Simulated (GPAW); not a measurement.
A calculation with GPAW 26.7.0 of FeO (Wuestite) (ASE script, structure typed inline):

Contents of run.py:

```python
from ase import Atoms
from ase.filters import FrechetCellFilter
from ase.io import write
from ase.optimize import BFGS
from gpaw import GPAW, PW

atoms = Atoms(['Fe', 'O'],
              cell=[[0.0, 2.1554, 2.1554],
                    [2.1554, 0.0, 2.1554],
                    [2.1554, 2.1554, 0.0]],
              scaled_positions=[[0.0, 0.0, 0.0],
                                [0.5, 0.5, 0.5]],
              pbc=True)
atoms.set_initial_magnetic_moments([3.0, 0.0])

calc = GPAW(mode=PW(800),
            xc='PBE',
            kpts={'size': (8, 8, 8), 'gamma': True},
            occupations={'name': 'fermi-dirac', 'width': 0.05},
            nbands=17,
            convergence={'density': 1e-05, 'forces': 0.0001},
            maxiter=150,
            txt='gpaw.txt')
atoms.calc = calc
opt = BFGS(FrechetCellFilter(atoms), trajectory='relax.traj', logfile='-')
done = opt.run(fmax=0.02, steps=60)
calc.write('gs.gpw')
write('result.traj', atoms)
print('Converged:', done)
print('Cell:', atoms.cell.cellpar().round(4))
print('Volume:', round(atoms.get_volume(), 4))
print(atoms.get_scaled_positions().round(5))
```

Potentials or basis: GPAW PAW data sets (gpaw-data 1.2.1), pw.

The run is started by

```bash
$ OMP_NUM_THREADS=1 python run.py
```

Question: Write the same calculation in another form: ASE script, structure from a POSCAR.

Answer: As run:

The input run.py:

```python
from ase.filters import FrechetCellFilter
from ase.io import read, write
from ase.optimize import BFGS
from gpaw import GPAW, PW

atoms = read('POSCAR')
atoms.set_initial_magnetic_moments([3.0, 0.0])

calc = GPAW(mode=PW(800),
            xc='PBE',
            kpts={'size': (8, 8, 8), 'gamma': True},
            occupations={'name': 'fermi-dirac', 'width': 0.05},
            nbands=17,
            convergence={'density': 1e-05, 'forces': 0.0001},
            maxiter=150,
            txt='gpaw.txt')
atoms.calc = calc
opt = BFGS(FrechetCellFilter(atoms), trajectory='relax.traj', logfile='-')
done = opt.run(fmax=0.02, steps=60)
calc.write('gs.gpw')
write('result.traj', atoms)
print('Converged:', done)
print('Cell:', atoms.cell.cellpar().round(4))
print('Volume:', round(atoms.get_volume(), 4))
print(atoms.get_scaled_positions().round(5))
```

The input POSCAR:

```
FeO
1.0
    0.0000000000      2.1554000000      2.1554000000
    2.1554000000      0.0000000000      2.1554000000
    2.1554000000      2.1554000000      0.0000000000
Fe O
1 1
Direct
    0.0000000000      0.0000000000      0.0000000000
    0.5000000000      0.5000000000      0.5000000000
```

Potentials or basis: GPAW PAW data sets (gpaw-data 1.2.1), pw.

Run with:

```sh
$ OMP_NUM_THREADS=1 python run.py
```

Both were run:

|  | ASE script, structure typed inline | ASE script, structure from a POSCAR |
| --- | --- | --- |
| Relaxed volume | 10.06 Å³/atom | 10.06 Å³/atom |
| Relaxed cell | a = 3.053 Å, b = 3.053 Å, c = 3.053 Å, α = 60.00°, β = 60.00°, γ = 60.00° | a = 3.053 Å, b = 3.053 Å, c = 3.053 Å, α = 60.00°, β = 60.00°, γ = 60.00° |
| Space group after relaxing (to 0.05 Å) | Fm-3m (No. 225) | Fm-3m (No. 225) |
| Energy gained by relaxing | 0.3 meV/atom | 0.3 meV/atom |
| Ionic steps | 3 | 3 |
| Pressure after relaxing | 0.0 GPa | 0.0 GPa |
| Band gap on the k mesh | none (metal or under the smearing width) | none (metal or under the smearing width) |
| Net moment | 4.00 μB per cell | 4.00 μB per cell |

Keys that steer only the numerical path or the files written may differ.

Caveat: each step starts from the last one's moments, so a moment once lost doesn't come back; the real-space grid changes only in steps as the cell moves; a cell with one magnetic atom can't hold antiferromagnetic order, which such compounds often take; semilocal functionals often make such compounds metallic where correlation or magnetic order opens a gap, which also shifts bond lengths.

Time and hardware: of two timed runs behind this (PBE cell relaxation; inputs of 2 atoms), the shorter needed 46 s of wall time and the longer 47 s, on one thread of Arm Neoverse V1. The hosts were shared with other jobs.
